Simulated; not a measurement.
AlAs: equation of state with PBEsol

Crystal: AlAs.

```
As Al
1.0
     4.00239    0.00000    0.00000
    -2.00120    3.46617    0.00000
     0.00000    0.00000    6.57780
As Al
2 2
Direct
  0.66667 0.33333 0.87532
  0.33333 0.66667 0.37532
  0.66667 0.33333 0.50068
  0.33333 0.66667 0.00068
```

Measurements of this composition are mostly on another form, of space group No. 216.

* Program: an electronic-structure code
* Task: equation of state
* Functional: PBEsol
* Potentials or basis: all-electron LAPW, scalar-relativistic
* Basis error allowed: 0.002 eV/atom
* k mesh: 8 × 8 × 4
* Occupations: fermi-dirac, width 0.05 eV
* Spin: no spin polarisation

```json
{"Equilibrium volume": "22.83 Å³/atom", "Bulk modulus at fixed shape and positions": "72 GPa", "Pressure derivative of the bulk modulus": "4.2"}
```

Energy against volume, from the lowest point:
```
volume (Å³/atom)  energy (meV/atom)
          21.445              21.03
          21.901               9.12
          22.357               2.27
          22.813               0.00
          23.270               1.85
          23.726               7.41
          24.182              16.30
```

All runs of the series together: 4.4 min on 2 threads of Intel(R) Xeon(R) Processor @ 2.50GHz (Skylake/Cascade Lake), with other jobs on the host.

Caveat: the cell was scaled at fixed shape and fractional positions, which overstates the stiffness of a crystal with free parameters, most of all of layers and chains.
